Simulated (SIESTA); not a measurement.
MnAu in SIESTA: the effect of fixed moment

Crystal: MnAu.

```
Au Mn
1.0
     3.20776    0.00000    0.00000
     0.00000    3.20776    0.00000
     0.00000    0.00000    3.20776
Au Mn
1 1
Direct
  0.00000 0.00000 0.00000
  0.50000 0.50000 0.50000
```

The cell comes from a database or a generator and needn't be the stable form of this composition.

Alike in all runs:

| Quantity | Value |
| --- | --- |
| Program | SIESTA 5.4.2 |
| Task | single point |
| Functional | PBE |
| Potentials or basis | PseudoDojo 0.4 standard (PBE files) |
| Basis | DZP (energy shift 0.003 Ry; two zetas on semicore shells) |
| Grid cutoff | 800 Ry |
| Energy shift | 0.003 Ry |
| k mesh | 8 × 8 × 8 |
| Occupations | fermi-dirac, width 0.05 eV |
| Spin | collinear spin, ferromagnetic start |
| Starting moments | [0.0, 4.0] μB |

```tsv
fixed moment	energy over the lowest run (meV/atom)	pressure (GPa)
1	?	?
2	605.8	-11.1
3	263.6	-5.4
4	0.0	1.1
5	178.8	8.4
```

What does the run with fixed moment 1 give?

Energy over the lowest run 820.9 meV/atom; pressure -15.3 GPa.

Worked out: A parabola through the other rows of the energy over the lowest run, of slope -806 meV/atom per unit of fixed moment there, extrapolates to 1299.5 meV/atom, against the run's 820.9. A parabola through the other rows of the pressure, of slope 4.5 GPa per unit of fixed moment there, extrapolates to -16.0 GPa, against the run's -15.3.

Caveats: short orbitals over semicore shells can move pressures by several GPa; the basis of atomic orbitals isn't converged, which shifts pressures, moduli and gaps; the total moment is fixed, so each spin has its own Fermi level; the moment is held away from its start (some runs).

Time and hardware: 5 timed runs behind this (PBE single point; inputs of 2 atoms) took 2.1 to 3.5 min of wall time each (median 2.3 min), on one thread of Intel Xeon Platinum 8259CL (Skylake/Cascade Lake). Launch command of the longest: `siesta MnAu.fdf > MnAu.out 2>&1`. The hosts were shared, so the times are rough.
